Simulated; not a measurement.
A first try at cell relaxations under several functionals of PbS, space group P-6m2, using the program through its Python package.

Script `pbs_lattice.py`:
```python
# -*- coding: utf-8 -*-
import dft as az
import numpy as np

def edges_and_angles(cell):
    cell = np.asarray(cell)
    a, b, c = np.linalg.norm(cell, axis=1)
    cosines = cell[1] @ cell[2] / (b * c), cell[0] @ cell[2] / (a * c), cell[0] @ cell[1] / (a * b)
    return (a, b, c, *np.degrees(np.arccos(cosines)))

lattice = az.Lattice.of(
    (4.089698, 0.0, 0.0),
    (-2.044849, 3.541782, 0.0),
    (0.0, 0.0, 3.788167),
)
sites = [
    ('Pb', (0.0, 0.0, 0.0)),
    ('S', (2 / 3, 1 / 3, 0.5)),
]
xtal = az.Crystal(lattice=lattice)
for symbol, position in sites:
    xtal = xtal.atom(symbol, position)

job = xtal.calculation().kpoints(6, 6, 6, center='gamma').occupations('fixed').relax(cell=True, max_steps=100)

levels = [('lda', 'none'), ('pbesol', 'd3bj'), ('pbesol', 'none')]
print('level            a       b       c    alpha   beta  gamma  V/atom  steps')
for name, dispersion in levels:
    seen = []
    run = job.functional(name, dispersion=dispersion).session().plan()
    out = run.execute(on_event=lambda e: seen.append(e) if e['event'] == 'relax_step' else None)
    cell = out.lattice.cell_ang
    label = name if dispersion == 'none' else f'{name}+{dispersion}'
    print('{:13s} {:7.4f} {:7.4f} {:7.4f} {:6.2f} {:6.2f} {:6.2f}'.format(label, *edges_and_angles(cell)), f'{abs(np.linalg.det(cell)) / len(out.lattice.sites):7.3f} {len(seen):5d}')
```

```console
$ python pbs_lattice.py
level            a       b       c    alpha   beta  gamma  V/atom  steps
DeckWarning: basis.ecutwfc = 420 eV, auto-derived from the records' recommended cutoffs: set by Pb (normal level)
RunWarning: iter 1: σ=0 fill of 10 bands saw a band overlap (occupied 7.5888 eV > unoccupied 6.8807 eV) — on an unconverged iterate often a transient of an unconverged empty band; one that stands at [...]
RunWarning: the bands overlap at the fill by count (10 filled at each k-point of a channel): the highest filled level, 8.813170 eV at k-index 24, stands 1.0730 eV over the lowest empty one, 7.740151 [...]
lda            3.9625  3.9625  3.7175  90.00  90.00 120.00  25.276     5
pbesol+d3bj    3.9411  3.9411  3.7265  90.00  90.00 120.00  25.063     5
pbesol         4.0067  4.0067  3.7447  90.00  90.00 120.00  26.032     5
```
(Warnings from the package without file and line, shortened, repeats left out.)

The script ran to its end, but the result can't be trusted. Why?

The fault: fixed occupations, though the bands overlap at this level of theory. The change:

```diff
--- before
+++ after
@@ -23,3 +23,8 @@
 
-job = xtal.calculation().kpoints(6, 6, 6, center='gamma').occupations('fixed').relax(cell=True, max_steps=100)
+job = (
+    xtal.calculation()
+    .kpoints(6, 6, 6, center='gamma')
+    .occupations('fermi_dirac', width=0.1)
+    .relax(cell=True, max_steps=100)
+)
```

The mended script runs so:

```console
$ python pbs_lattice.py
level            a       b       c    alpha   beta  gamma  V/atom  steps
DeckWarning: basis.ecutwfc = 420 eV, auto-derived from the records' recommended cutoffs: set by Pb (normal level)
lda            3.9407  3.9407  3.7240  90.00  90.00 120.00  25.042     5
pbesol+d3bj    3.9181  3.9181  3.7320  90.00  90.00 120.00  24.808     5
pbesol         3.9870  3.9870  3.7495  90.00  90.00 120.00  25.808     5
```
(Warnings from the package without file and line.)

Notes:
- Forces vanish by symmetry, so the ions can't move, and the end may be a saddle.
- Dispersion corrections can be off by several per cent in the lattices of metals, and by several GPa in the pressure at a fixed cell.
- The mesh is modest for a metal, so energies can be off by several to tens of meV an atom and pressures by half a GPa or more; differences at equal mesh fare better.
- Spin-orbit coupling, which matters for elements this heavy, is left out.
- This cell is a computed structure, which may not be the phase found in nature.
- Run time: 32 s on 1 thread of Arm Neoverse V1, on a shared host, peak memory 0.42 GiB.
